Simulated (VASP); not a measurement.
Crystal: TiPd.

```
Pd Ti
1.0
     2.81471    0.00000    0.00000
     0.00000    2.81471    0.00000
     0.00000    0.00000    3.86576
Pd Ti
1 1
Direct
  0.50000 0.50000 0.50000
  0.00000 0.00000 0.00000
```

The cell comes from a database or a generator and needn't be the stable form of this composition.

| Item | Value |
| --- | --- |
| Program | VASP 6.6.1 |
| Task | relaxation of cell and atoms |
| Functional | SCAN |
| Potentials or basis | VASP PAW PBE potentials, release 64 (Pd, Ti_sv) |
| Cutoff | 600 eV |
| k mesh | 9 × 9 × 7 |
| Occupations | fermi-dirac, width 0.05 eV |
| Spin | no spin polarisation |

At the start: pressure -2.2 GPa; volume 15.31 Å³/atom.

Where does the relaxation end?

Over 6 steps the energy falls by 2.6 meV/atom and the volume is 15.14 Å³/atom (-1.2 %); space group P4/mmm (No. 123, to 0.05 Å).

Step by step:
```
step  energy change (eV)  largest force (eV/Å)  pressure (GPa)  volume (Å³)
   1              0.0000                0.0000           -2.23        30.63
   2             -0.0008                0.0000            3.60        29.69
   3             -0.0049                0.0000            0.95        30.09
   4             -0.0048                0.0000            0.18        30.21
   5             -0.0051                0.0000            0.07        30.25
   6             -0.0051                0.0000            0.00        30.27
```

Final structure:
```cif
data_structure
_symmetry_space_group_name_H-M 'P 1'
_symmetry_Int_Tables_number 1
_cell_length_a 2.8152
_cell_length_b 2.8152
_cell_length_c 3.8196
_cell_angle_alpha 90.000
_cell_angle_beta 90.000
_cell_angle_gamma 90.000
_cell_volume 30.27
loop_
_atom_site_label
_atom_site_type_symbol
_atom_site_fract_x
_atom_site_fract_y
_atom_site_fract_z
_atom_site_occupancy
Pd1 Pd 0.50000 0.50000 0.50000 1
Ti1 Ti 0.00000 0.00000 0.00000 1
```

Caveat: the PAW data sets were made with another functional, which shifts forces and pressure a little.

The SCAN cell relaxation behind this (2 atoms in its input) took 4.5 min of wall time on one MPI rank of Intel Xeon 6975P-C (Granite Rapids). Command: `mpirun -np 1 vasp_std > vasp.out`. The host was shared with other jobs, which can slow a run.
